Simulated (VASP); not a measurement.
# KS (P-62m) in VASP: further runs, part 2 of 2

VASP 6.6.1. The steps go on from the part before.

## (3) Single point, PBEsol

run.py

```python
from ase.calculators.vasp import Vasp
from ase.dft.bandgap import bandgap
from ase.io import read

atoms = read('KS.cif')
calc = Vasp(
    directory='calc',
    xc='pbesol',
    pp='PBE',
    setups='recommended',
    prec='Accurate',
    encut=520,
    ediff=1e-07,
    ismear=0,
    sigma=0.1,
    lreal=False,
    lasph=True,
    nelm=80,
    algo='Fast',
    isif=2,
    lwave=False,
    lcharg=True,
    lelf=True,
    lvhar=True,
    kpts=[4, 4, 5],
    gamma=True,
)
atoms.calc = calc

print('energy (eV):', atoms.get_potential_energy())
print('free energy (eV):', atoms.get_potential_energy(force_consistent=True))
print('forces (eV/A):')
print(atoms.get_forces())
print('stress (eV/A^3, Voigt):', atoms.get_stress())
print('Fermi level (eV):', calc.get_fermi_level())
gap, top, bottom = bandgap(calc)
print('band gap (eV):', gap, 'from (spin, k, band)', top, 'to', bottom)
```

KS.cif

```cif
data_KS
_cell_length_a 8.51254370
_cell_length_b 8.51254370
_cell_length_c 5.84614012
_cell_angle_alpha 90.00000000
_cell_angle_beta 90.00000000
_cell_angle_gamma 120.00000000
_space_group_name_H-M_alt 'P1'
_space_group_name_Hall 'P 1'
_space_group_IT_number 1
loop_
_space_group_symop_operation_xyz
'x,y,z'
loop_
_atom_site_label
_atom_site_type_symbol
_atom_site_symmetry_multiplicity
_atom_site_Wyckoff_symbol
_atom_site_fract_x
_atom_site_fract_y
_atom_site_fract_z
_atom_site_occupancy
K1 K 1 a 0.3071432500 0.0000000000 0.0000000000 1
K2 K 1 a 0.6928567500 0.6928567500 0.0000000000 1
K3 K 1 a 0.0000000000 0.3071432500 0.0000000000 1
K4 K 1 a 0.6421359200 0.0000000000 0.5000000000 1
K5 K 1 a 0.3578640800 0.3578640800 0.5000000000 1
K6 K 1 a 0.0000000000 0.6421359200 0.5000000000 1
S1 S 1 a 0.0000000000 0.0000000000 0.3190238900 1
S2 S 1 a 0.0000000000 0.0000000000 0.6809761100 1
S3 S 1 a 0.3333333333 0.6666666667 0.1822392100 1
S4 S 1 a 0.3333333333 0.6666666667 0.8177607900 1
S5 S 1 a 0.6666666667 0.3333333333 0.8177607900 1
S6 S 1 a 0.6666666667 0.3333333333 0.1822392100 1
```

Potentials or basis: VASP PAW PBE potentials, release 64 (K_sv, S).

On the command line:

```bash
> python run.py
```

Output:

```text
energy (eV): -44.46259715
free energy (eV): -44.46259715
forces (eV/A):
[[ 0.01640765 -0.         -0.        ]
 [-0.00820383 -0.01420945 -0.        ]
 [-0.00820383  0.01420945 -0.        ]
 [ 0.01594601 -0.         -0.        ]
 [-0.00797301 -0.01380965 -0.        ]
 [-0.00797301  0.01380965 -0.        ]
 [ 0.         -0.         -0.04775701]
 [ 0.         -0.          0.04775701]
 [ 0.         -0.          0.02918342]
 [ 0.         -0.         -0.02918342]
 [ 0.         -0.         -0.02918342]
 [ 0.         -0.          0.02918342]]
stress (eV/A^3, Voigt): [ 0.00364388  0.00364388  0.00332489  0.         -0.          0.        ]
Fermi level (eV): 1.36912486
band gap (eV): 1.6120999999999999 from (spin, k, band) (0, np.int64(0), np.int64(44)) to (0, np.int64(8), np.int64(45))
```

OUTCAR:

```text
ENCUT = 520.000000
   EDIFF = 1.00e-07
   GGA = PS
   PREC = Accurate
   ISIF = 2
   ISMEAR = 0
   NELM = 80
   LASPH = .TRUE.
   LREAL = .FALSE.

 ion  position               nearest neighbor table
   1  0.307  0.000  0.000-   9 3.14  10 3.14  11 3.14  12 3.14   7 3.21   8 3.21
[... 915 lines left out ...]

 POSITION                                       TOTAL-FORCE (eV/Angst)
 -----------------------------------------------------------------------------------
      2.61457      0.00000      0.00000         0.016408     -0.000000     -0.000000
      2.94899      5.10779      0.00000        -0.008204     -0.014209     -0.000000
     -1.30729      2.26428      0.00000        -0.008204      0.014209     -0.000000
      5.46621      0.00000      2.92307         0.015946     -0.000000     -0.000000
      1.52317      2.63820      2.92307        -0.007973     -0.013810     -0.000000
     -2.73311      4.73388      2.92307        -0.007973      0.013810     -0.000000
      0.00000      0.00000      1.86506         0.000000     -0.000000     -0.047757
      0.00000      0.00000      3.98108         0.000000     -0.000000      0.047757
     -0.00000      4.91472      1.06540         0.000000     -0.000000      0.029183
     -0.00000      4.91472      4.78074         0.000000     -0.000000     -0.029183
      4.25627      2.45736      4.78074         0.000000     -0.000000     -0.029183
      4.25627      2.45736      1.06540         0.000000     -0.000000      0.029183
 -----------------------------------------------------------------------------------
    total drift:                                0.000000      0.000001     -0.000000

  FREE ENERGIE OF THE ION-ELECTRON SYSTEM (eV)
  ---------------------------------------------------
  free  energy   TOTEN  =       -44.4625971458 eV

  energy  without entropy=      -44.4625971458  energy(sigma->0) =      -44.46259715
```

INCAR:

```text
ENCUT = 520.000000
SIGMA = 0.100000
EDIFF = 1.00e-07
ALGO = Fast
GGA = PS
PREC = Accurate
ISIF = 2
ISMEAR = 0
NELM = 80
LASPH = .TRUE.
LCHARG = .TRUE.
LELF = .TRUE.
LVHAR = .TRUE.
LWAVE = .FALSE.
LREAL = .FALSE.
```

Run time: 14 min. Hardware: 1 thread of Intel Xeon Platinum 8259CL at 2.50GHz (Skylake/Cascade Lake), shared host; peak memory 0.55 GiB.

What came out:

```yaml
Free_energy: -44.4626 eV
Pressure: -0.6 GPa
Largest_force: 0.048 eV/Å
Band_gap_on_the_k_mesh: 1.61 eV, indirect (least direct gap 1.93 eV)
```

Forces on the atoms (eV/Å):
```
K    0.016  0.000  0.000
K   -0.008 -0.014  0.000
K   -0.008  0.014  0.000
K    0.016  0.000  0.000
K   -0.008 -0.014  0.000
K   -0.008  0.014  0.000
S    0.000  0.000 -0.048
S    0.000  0.000  0.048
S    0.000  0.000  0.029
S    0.000  0.000 -0.029
S    0.000  0.000 -0.029
S    0.000  0.000  0.029
```

Levels at points of the mesh, in eV from the valence-band top:
| k point | band 42 | band 43 | band 44 | band 45 | band 46 | band 47 | band 48 | band 49 |
| --- | --- | --- | --- | --- | --- | --- | --- | --- |
| (0.00, 0.00, 0.00) | -0.28 | -0.28 | 0.00 | 0.00 | 2.37 | 3.66 | 3.66 | 3.83 |
| (0.50, 0.00, 0.00) | -0.20 | -0.19 | -0.17 | -0.14 | 3.17 | 3.34 | 3.39 | 3.87 |

Caveat: the PAW data sets were made with another functional, which shifts forces and pressure a little; an odd mesh through Γ misses points on the zone boundary, where band edges often lie. Expect the measured gap to be larger: semilocal functionals such as PBEsol lack the derivative discontinuity.

## (4) The reference run

An earlier run on the cell as given: functional PBE; potentials or basis VASP PAW PBE potentials, release 64 (K_sv, S); cutoff 520 eV; k mesh 4 × 4 × 5; occupations fermi-dirac, width 0.05 eV; no spin polarisation.

- Pressure: 0.7 GPa
- Largest force: 0.146 eV/Å
- Band gap on the k mesh: 1.71 eV, indirect (least direct gap 2.02 eV)
